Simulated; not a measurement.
# GaP: stress in a strained cell

Aim: deform GaP (equal xy, yz and zx engineering shear strains of -3 %) and compute stress, forces and field gradients with LAPW, PAW and all-electron datasets made for the crystal.

Program: an electronic-structure code. Level of theory: DFT PBE, scalar-relativistic. These are calculated values, not measurements.

## Step 1: Starting point

It takes space group F-43m (No. 216, cubic). The conventional cell has a = 5.451 Å, b = 5.451 Å, c = 5.451 Å, α = 90.00°, β = 90.00°, γ = 90.00°. Ga (site symmetry -43m) is surrounded by 4 P at 2.36 Å. Around P (site symmetry -43m) lie 4 Ga at 2.36 Å.

Structure file:

```cif
data_structure
_symmetry_space_group_name_H-M 'F-43m'
_symmetry_Int_Tables_number 216
_cell_length_a 5.4505
_cell_length_b 5.4505
_cell_length_c 5.4505
_cell_angle_alpha 90.000
_cell_angle_beta 90.000
_cell_angle_gamma 90.000
_cell_volume 161.92
loop_
_atom_site_label
_atom_site_type_symbol
_atom_site_symmetry_multiplicity
_atom_site_Wyckoff_symbol
_atom_site_fract_x
_atom_site_fract_y
_atom_site_fract_z
_atom_site_occupancy
Ga1 Ga 4 a 0.00000 0.00000 0.00000 1
P1 P 4 c 0.25000 0.25000 0.25000 1
```

The file gives the conventional cell by its symmetry; the runs use the cell typed in the input.

Atoms are numbered in the order of the input: Ga1, P2.

## Step 2: The deformed structure

Space group F-43m before, R3m after.

## Step 3: All-electron LAPW

input.yaml

```yaml
crystal:
  lattice:
    - [-0.0817575, 2.68437125, 2.68437125]
    - [2.68437125, -0.0817575, 2.68437125]
    - [2.68437125, 2.68437125, -0.0817575]
  atoms:
    - { symbol: Ga, position: [0.0, 0.0, 0.0] }
    - { symbol: P, position: [0.75, 0.75, 0.75] }
kpoints:
  mp_grid: { grid: [10, 10, 10] }
  band_path:
    path:
      - [0.0, 0.0, 0.0]
      - [0.5, 0.5, 0.5]
      - [0.2579113083, 0.5, 0.7420886917]
      - [-0.2579113083, 0.2579113083, 0.5]
      - [0.0, 0.0, 0.5]
      - [0.0, 0.0, 0.0]
      - [-0.3789556542, 0.0, 0.3789556542]
      - [0.0, 0.3789556542, 0.6210443458]
      - [0.0, 0.5, 0.5]
    npoints: 5
scf:
  occupations: { method: fermi_dirac, width: 0.05 }
hamiltonian:
  xc: pbe
  pseudopotentials: { kind: all_electron, lapw: { basis_error: 0.0005 } }
output:
  forces: true
  stress: true
  eigenvalues: true
```

Started as:

```bash
> dft run input.yaml --threads 1 --pin off --max-ram 3072MiB --backend cpu --events-out ev --progress --plain --runs-dir out
```

## Step 4: PAW on the default files

input.yaml

```yaml
crystal:
  lattice:
    - [-0.0817575, 2.68437125, 2.68437125]
    - [2.68437125, -0.0817575, 2.68437125]
    - [2.68437125, 2.68437125, -0.0817575]
  atoms:
    - { symbol: Ga, position: [0.0, 0.0, 0.0] }
    - { symbol: P, position: [0.75, 0.75, 0.75] }
kpoints:
  mp_grid: { grid: [10, 10, 10] }
scf:
  occupations: { method: fermi_dirac, width: 0.05 }
hamiltonian:
  xc: pbe
  pseudopotentials: { kind: paw }
output:
  forces: true
  stress: true
  eigenvalues: true
  efg: { contact_densities: true }
```

## Step 5: All-electron PAW on datasets made for the crystal

input.yaml: that of step 4 with these lines changed.

```diff
@@ -14,3 +14,3 @@
   xc: pbe
-  pseudopotentials: { kind: paw }
+  pseudopotentials: { kind: all_electron, datasets: crystal }
 output:
```

(Steps that only read results are left out.)

**Question.** What will these runs give? Wanted: pressure; largest shear or deviatoric stress.

As calculated:

```
                                 quantity                                           value
                                 pressure  LAPW 2.83, PAW 2.86, crystal datasets 2.83 GPa
largest shear or deviatoric stress (LAPW)                                        2.94 GPa
```

What this shows: The largest part of the stress beyond the pressure is 2.94 GPa in size; the atoms are carried along and not relaxed. No run of the undeformed cell stands beside it, so the pressure holds what the given cell had before the change. PAW: stress within 0.02 GPa of LAPW, forces within 1 meV/Å. Crystal datasets: stress within 0.01 GPa of LAPW, forces within 1 meV/Å.

Cost: 3 timed runs behind this (inputs of 2 atoms) took 4.8 to 34 s of wall time each, on one thread of Intel Xeon Platinum 8488C (Sapphire Rapids). The hosts were shared, so the times are rough. The program was a development build.
